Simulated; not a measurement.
Input and command of a calculation (plane waves; scalar-relativistic PAW potentials unless the input names others):

```yaml
crystal:
  lattice:
    - [0.0, 1.9701103811, 1.9701103811]
    - [1.9701103811, 0.0, 1.9701103811]
    - [1.9701103811, 1.9701103811, 0.0]
  atoms:
    - { symbol: Pt, position: [0.0, 0.0, 0.0] }
basis:
  ecutwfc: 500
kpoints:
  mp_grid: { grid: [28, 28, 28] }
hamiltonian:
  xc: r2scan
scf:
  occupations: { method: gaussian, width: 0.15 }
  convergence: { dr2_threshold: 1.0e-16 }
  max_iter: 80
output:
  forces: true
  eigenvalues: true
  stress: true
```

```bash
dft run input.yaml --threads 1 --pin off --max-ram 2560MiB --backend cpu --events-out ev --progress --plain --runs-dir out
```

Abridged log:
```
Basis set: ecut = 500 eV, 387 PW (Γ), exchange–correlation on 96×96×96 points (64 copies of the dense FFT grid, shifted against one another)
Bands: 13, of which v1, the nominal top of the filled ones, is band 9 counted from 1 (8 counted from 0)
Symmetry: 48 space group operations
k-points: 624 of 21952
SCF iter   1: F=—  HF=-12536.792696 eV  |F-HF|=—  |Δ(HF+E_count)|=         —  Δρ=1.38e-2  dr2=2.22e-2  dr2_τ=1.11e-2  ethr=1.77e-3  ⟨swp⟩=5.0  Hψ=44180  notcnv=0
SCF iter   2: F=—  HF=-12536.796926 eV  |F-HF|=—  |Δ(HF+E_count)|=   4.23e-3  Δρ=6.52e-3  dr2=4.16e-3  dr2_τ=6.59e-4  ethr=1.24e-4  ⟨swp⟩=1.1  Hψ=13184  notcnv=0
SCF iter   3: F=—  HF=-12536.797331 eV  |F-HF|=—  |Δ(HF+E_count)|=   4.05e-4  Δρ=1.21e-3  dr2=1.34e-4  dr2_τ=8.36e-6  ethr=2.31e-5  ⟨swp⟩=2.1  Hψ=10689  notcnv=0
SCF iter   4: F=—  HF=-12536.797384 eV  |F-HF|=—  |Δ(HF+E_count)|=   5.29e-5  Δρ=2.21e-4  dr2=6.07e-6  dr2_τ=6.74e-7  ethr=7.43e-7  ⟨swp⟩=2.0  Hψ=11159  notcnv=0
SCF iter   5: F=—  HF=-12536.797388 eV  |F-HF|=—  |Δ(HF+E_count)|=   4.14e-6  Δρ=4.10e-5  dr2=1.33e-7  dr2_τ=1.54e-8  ethr=3.37e-8  ⟨swp⟩=2.8  Hψ=13869  notcnv=0
SCF iter   6: F=—  HF=-12536.797390 eV  |F-HF|=—  |Δ(HF+E_count)|=   1.99e-6  Δρ=1.98e-5  dr2=3.14e-8  dr2_τ=2.52e-9  ethr=7.38e-10  ⟨swp⟩=2.2  Hψ=9993  notcnv=0
SCF iter   7: F=—  HF=-12536.797390 eV  |F-HF|=—  |Δ(HF+E_count)|=   2.25e-8  Δρ=6.20e-7  dr2=2.53e-11  dr2_τ=1.27e-11  ethr=1.75e-10  ⟨swp⟩=2.2  Hψ=12104  notcnv=0
SCF iter   8: F=—  HF=-12536.797390 eV  |F-HF|=—  |Δ(HF+E_count)|=  7.82e-11  Δρ=1.86e-7  dr2=1.66e-12  dr2_τ=1.70e-12  ethr=1.40e-13 (applied; sched 1.00e-12)  ⟨swp⟩=2.0  Hψ=13207  notcnv=0
SCF iter   9: F=—  HF=-12536.797390 eV  |F-HF|=—  |Δ(HF+E_count)|=  2.00e-11  Δρ=9.43e-9  dr2=3.19e-15  dr2_τ=1.13e-15  ethr=9.25e-15 (applied; sched 1.00e-12)  ⟨swp⟩=2.3  Hψ=12546  notcnv=0
SCF iter  10: F=—  HF=-12536.797390 eV  |F-HF|=—  |Δ(HF+E_count)|=  3.64e-12  Δρ=2.46e-9  dr2=7.42e-16  dr2_τ=2.44e-16  ethr=1.00e-12  ⟨swp⟩=3.5  Hψ=22256  notcnv=0
SCF iter  11: F=-12536.797390 eV  HF=-12536.797390 eV  |F-HF|=1.82e-12  |Δ(HF+E_count)|=  7.28e-12  Δρ=2.65e-10  dr2=4.03e-18  dr2_τ=1.50e-18  ethr=1.00e-12  ⟨swp⟩=1.0  Hψ=21984  notcnv=0
SCF 1 converged in 11 iterations: F = -12536.797390 eV  dr2 = 4.03e-18
SCF converged after 11 iterations
Free energy (F): -12536.797390 eV
Harris-Foulkes:  -12536.797390 eV  (|F-HF|=1.82e-12)
Internal energy: -12536.777161 eV  (E = F + TS)
E sigma→0 (E₀):  -12536.787275 eV
Entropy (-TS):   -0.020229 eV (-20.229 meV/atom)
Fermi energy:    22.700412 eV
--- Forces (eV/Å), atoms counted from 1 ---
  atom   1  Pt     0.00000000     0.00000000     0.00000000
--- Stress (GPa, compression-positive) ---
        0.068544       0.000000       0.000000
        0.000000       0.068544       0.000000
        0.000000       0.000000       0.068544
  P = ⅓ Tr σ = 0.0685 GPa (0.685 kbar)
```

One setting here is needlessly strict: a threshold far tighter than needed (scf.convergence.dr2_threshold: not typed → 1e-16). It leaves the result as it was and can only cost iterations: the run converged in 11 SCF iterations (reference: 6) with an energy at zero smearing within 0.01 meV/atom of the reference's, pressure 0.07 GPa, largest force 0.000 eV/Å, no gap on the mesh. A reference run from the same start on usual settings converged with pressure 0.07 GPa, largest force 0.000 eV/Å, no gap on the mesh.

It took 17 s on 1 thread of Arm Neoverse V2, with other jobs on the host, peak memory 0.46 GiB.